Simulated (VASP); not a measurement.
Wanted: the native input for a VASP 6.6.1 run.

```
Task                   : single point
Functional             : PBEsol
Potentials or basis    : VASP PAW PBE potentials, release 64 (Rb_sv, Cl)
Cutoff                 : 520 eV
k mesh                 : 6 × 6 × 6
Occupations            : gaussian, width 0.02 eV
Spin                   : no spin polarisation
Dipole correction      : no
Further INCAR settings : ALGO = Fast; EDIFF = 1e-06; NBANDS = 15
```

The structure of RbCl lies in POSCAR:

```
RbCl
1.0
    3.8848680572      0.0000000000      0.0000000000
    0.0000000000      3.8848680572      0.0000000000
    0.0000000000      0.0000000000      3.8848680572
Rb Cl
1 1
Direct
    0.0000000000      0.0000000000      0.0000000000
    0.5000000000      0.5000000000      0.5000000000
```

Measurements of this composition are mostly on another form, of space group No. 225.

One way to write it, as run:

INCAR

```
ALGO = Fast
EDIFF = 1E-6
ENCUT = 520
GGA = PS
ISIF = 2
ISMEAR = 0
LASPH = T
LCHARG = F
LREAL = F
LWAVE = F
NBANDS = 15
NELM = 100
PREC = Accurate
SIGMA = 0.02
```

KPOINTS

```
k-points
0
Gamma
  6 6 6
```

Potentials or basis: VASP PAW PBE potentials, release 64 (Rb_sv, Cl).

Command:

```bash
$ cat potpaw_PBE.64/Rb_sv/POTCAR potpaw_PBE.64/Cl/POTCAR > POTCAR
$ mpirun -np 1 vasp_std > vasp.out
```

Results of the run:

| Item | Value |
| --- | --- |
| Pressure | 0.1 GPa |
| Band gap on the k mesh | 4.94 eV, indirect (least direct gap 5.03 eV) |

Caveat: the PAW data sets were made with another functional, which shifts forces and pressure a little.

Run time: 20 s on 1 thread of Intel(R) Xeon(R) Platinum 8259CL CPU @ 2.50GHz (Skylake/Cascade Lake), on a shared host, peak memory 0.16 GiB.
